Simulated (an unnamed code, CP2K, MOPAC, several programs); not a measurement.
Energy against volume for Rb2O2 (Immm) from a database of computed structures, at fixed shape and fractional coordinates, computed by several methods (PBE and r2SCAN, where shown, with plane waves in the unnamed code); the cell shown is that of r2SCAN. With free coordinates or axes held, a curve is too stiff, and on another method's shape its minimum isn't the method's own volume. Space group Immm (No. 71), orthorhombic; conventional cell a = 4.180 Å, b = 5.988 Å, c = 7.064 Å, 22.10 Å³ an atom. Rb has 6 O at 2.81–2.88 Å; O has 1 O at 1.51 Å and 6 Rb at 2.81–2.88 Å. Spin-unpolarised throughout; all numbers are computed. Energies count from each curve's lowest point; fits are third-order Birch-Murnaghan.

```cif
data_structure
_symmetry_space_group_name_H-M 'Immm'
_symmetry_Int_Tables_number 71
_cell_length_a 4.1800
_cell_length_b 5.9879
_cell_length_c 7.0639
_cell_angle_alpha 90.000
_cell_angle_beta 90.000
_cell_angle_gamma 90.000
_cell_volume 176.81
loop_
_atom_site_label
_atom_site_type_symbol
_atom_site_symmetry_multiplicity
_atom_site_Wyckoff_symbol
_atom_site_fract_x
_atom_site_fract_y
_atom_site_fract_z
_atom_site_occupancy
Rb1 Rb 4 i 0.00000 0.00000 0.25622 1
O1 O 4 g 0.50000 0.12573 0.50000 1
```

r2SCAN, on the shape of its own relaxed cell:
```csv
V (Å³/atom),E (meV/atom)
20.775,10.84
21.438,2.55
22.101,0.00
22.764,2.30
23.427,8.70
```
V₀ = 22.10 Å³ an atom and B₀ = 39 GPa.

light PBE (260 eV, its own mesh), on the shape of the cell shown:
```csv
V (Å³/atom),E (meV/atom)
20.333,53.59
21.217,18.36
22.101,10.80
22.985,1.33
23.869,0.00
24.753,9.49
```
The points scatter about a smooth fit, as a low cutoff and a light mesh can make them, so no fit is quoted.

PM7 (MOPAC), on the shape of the cell shown, as a cluster of 64 atoms at the zone centre:
```
V (Å³/atom)  E (meV/atom)
     19.449       1192.11
     20.775        773.33
     22.101        446.56
     23.427        193.86
     24.753          0.00
```
The lowest point is an end point, so the minimum isn't bracketed.

PBE/SZV (CP2K), on the shape of the cell shown:
```csv
V (Å³/atom),E (meV/atom)
19.449,439.09
20.775,269.10
22.101,147.00
23.427,60.18
24.753,0.00
```
The lowest point is an end point, so the minimum isn't bracketed.

Q: PBE/DZVP (CP2K), on the shape of the cell shown, gives

| V (Å³/atom) | E (meV/atom) |
| --- | --- |
| 19.449 | 98.61 |
| 20.775 | 38.76 |
| 22.101 | 8.59 |
| 23.427 | 0.00 |
| 24.753 | 7.20 |

What equilibrium volume and bulk modulus follow?

A: V₀ = 23.42 Å³ an atom and B₀ = 33 GPa.

Wall times, where recorded: PBE single point in the unnamed code (6 runs, 4 atoms), 0.52 to 0.73 s each on 2 threads; r2SCAN single point in the unnamed code (5 runs, 4 atoms), 5.2 to 5.3 s each on 2 threads. They ran on Arm Neoverse V2. The hosts were shared with other jobs. The unnamed code was a development build.
